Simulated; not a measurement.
H2O on a (100) slab of InP (Fm-3m (No. 225)), 3 planes, outer planes InP (top) and InP (bottom), 1 a cell of 59.8 Å², relaxed and still whole (its atoms last):

```xyz
27
Lattice="7.7337 0.0000 0.0000 0.0000 7.7337 0.0000 0.0000 0.0000 23.4686" Properties=species:S:1:pos:R:3 pbc="T T T"
In    1.9334    1.9334    8.0000
In    1.9334    5.8003    8.0000
In    5.8003    1.9334    8.0000
In    5.8003    5.8003    8.0000
P     3.8669    3.8669    8.0000
P     3.8669    0.0000    8.0000
P     0.0000    3.8669    8.0000
P     0.0000    0.0000    8.0000
In    3.8610    3.8647   10.7514
In    3.8768   -0.0019   10.7499
In   -0.0034    3.8676   10.7565
In    0.0019    0.0048   10.7629
P     5.8167    5.8007   10.7203
P     5.8173    1.9334   10.7096
P     1.9215    5.8025   10.7178
P     1.9200    1.9316   10.7196
In    5.8031    5.8082   13.3959
In    5.7661    1.9472   13.4646
In    1.9169    5.8044   13.3999
In    1.9287    1.9351   13.3914
P     0.1074    0.0211   13.5956
P    -0.0948    3.9013   13.5723
P     3.9597   -0.0240   13.4960
P     3.7633    3.8528   13.5093
O    -1.4467    1.8753   15.9832
H    -0.8592    2.6568   15.9269
H    -0.8375    1.1173   15.8608
```

Method: DFT PBE+D3(BJ), scalar-relativistic, plane waves, PAW. Plane waves to 420 eV, a k mesh through Γ of 3×3×1 on the computed 27-atom cell and Gaussian smearing (0.10 eV); no spin polarisation. A dipole correction removes the field between periodic images along c.

It binds with 0.40 eV a molecule against the clean slab and the free molecule (no zero-point or thermal terms); its shortest contact is O–In 2.57 Å. Take first-order desorption with no barrier to adsorption, no reaction on the face and an assumed prefactor of 10^13 s⁻¹.

(1) How long does a molecule stay at 473 K?

(2) Where does its peak lie in a desorption experiment heated at 1 K/s?

(3) Is this physisorption or chemisorption?

The clean reference is an ideal cut relaxed in this small cell. Real faces with dangling bonds reconstruct or are passivated, and a lower clean face would weaken the binding, shorten τ and lower T_p.

Answers

(1) τ = ν⁻¹·exp(E/k_BT) with k_BT = 0.0408 eV: E/k_BT = 9.8, so τ ≈ 2×10^-9 s. At about one hit a site a second (10⁻⁶ mbar) the coverage is near τ × 1 s⁻¹, so a layer needs roughly 5×10^2 mbar.

(2) The peak obeys E/(k_B·T_p²) = (ν/β)·exp(−E/k_BT_p). Solving gives T_p ≈ 147 K (E/k_BT_p = 31.5). An error of 0.1 eV in E moves it by about 37 K, and larger molecules have larger prefactors, which lowers it.

(3) The tightest contact, O–In 2.57 Å, is 1.24 times the sum of covalent radii, and deformation and lateral interaction add up to +0.03 eV; under 0.01 e cross the plane between them. It lies between the two: closer or more distorted than a van der Waals contact, longer than a covalent bond.

The reference crystal is the rock-salt form of InP, which isn't its usual structure.

Wall-clock times, where recorded: PBE+D3(BJ) cell relaxation (2 atoms), 4.3 s on 4 threads; PBE+D3(BJ) single point (3 runs, 3 to 27 atoms), 2.2 to 21 s each on 4 threads; PBE+D3(BJ) relaxation (5 runs, 3 to 27 atoms), 55 s to 20 min each on 1 to 4 threads. They ran on Arm Neoverse V1 or Intel Xeon Platinum 8488C (Sapphire Rapids), where recorded. Launch command of the longest: `dft run input.yaml --threads 4 --pin off --max-ram 12288MiB --backend cpu --events-out ev --progress --plain --runs-dir out`. The times give a sense of scale, and aren't a controlled comparison. Some hosts were shared, and the program was a development build.
